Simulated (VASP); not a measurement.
Here is a VASP 6.6.1 calculation.

The input run.py:

```python
from ase.calculators.vasp import Vasp
from ase.dft.bandgap import bandgap
from ase.io import read

atoms = read('YSb.cif')
calc = Vasp(
    directory='calc',
    xc='pbe',
    pp='PBE',
    setups='materialsproject',
    prec='Accurate',
    encut=520,
    ediff=1e-07,
    ismear=0,
    sigma=0.1,
    lreal=False,
    lasph=True,
    nelm=60,
    algo='Normal',
    isif=2,
    lwave=False,
    lcharg=False,
    kpts=[8, 8, 8],
    gamma=True,
)
atoms.calc = calc

print('energy (eV):', atoms.get_potential_energy())
print('free energy (eV):', atoms.get_potential_energy(force_consistent=True))
print('forces (eV/A):')
print(atoms.get_forces())
print('stress (eV/A^3, Voigt):', atoms.get_stress())
print('Fermi level (eV):', calc.get_fermi_level())
gap, top, bottom = bandgap(calc)
print('band gap (eV):', gap, 'from (spin, k, band)', top, 'to', bottom)
```

Contents of YSb.cif:

```cif
data_YSb
_cell_length_a 4.37699098
_cell_length_b 4.37699098
_cell_length_c 4.37699098
_cell_angle_alpha 60.00000000
_cell_angle_beta 60.00000000
_cell_angle_gamma 60.00000000
_space_group_name_H-M_alt 'P1'
_space_group_name_Hall 'P 1'
_space_group_IT_number 1
loop_
_space_group_symop_operation_xyz
'x,y,z'
loop_
_atom_site_label
_atom_site_type_symbol
_atom_site_symmetry_multiplicity
_atom_site_Wyckoff_symbol
_atom_site_fract_x
_atom_site_fract_y
_atom_site_fract_z
_atom_site_occupancy
Sb1 Sb 1 a 0.0000000000 0.0000000000 0.0000000000 1
Y1 Y 1 a 0.5000000000 0.5000000000 0.5000000000 1
```

Potentials or basis: VASP PAW PBE potentials, release 64 (Sb, Y_sv).

Launch:

```sh
$ python run.py
```

Q: Estimate the pressure.

A: 0.5 GPa.

Q: Predict the band gap on the k mesh.

A: None (metal or under the smearing width).

The run has no spin-orbit coupling, so splittings on Sb are missing.

The PBE single point behind this (2 atoms in its input) needed 23 s (wall time) on one MPI rank of Intel Xeon Platinum 8559C (Emerald Rapids). The host was shared with other jobs.
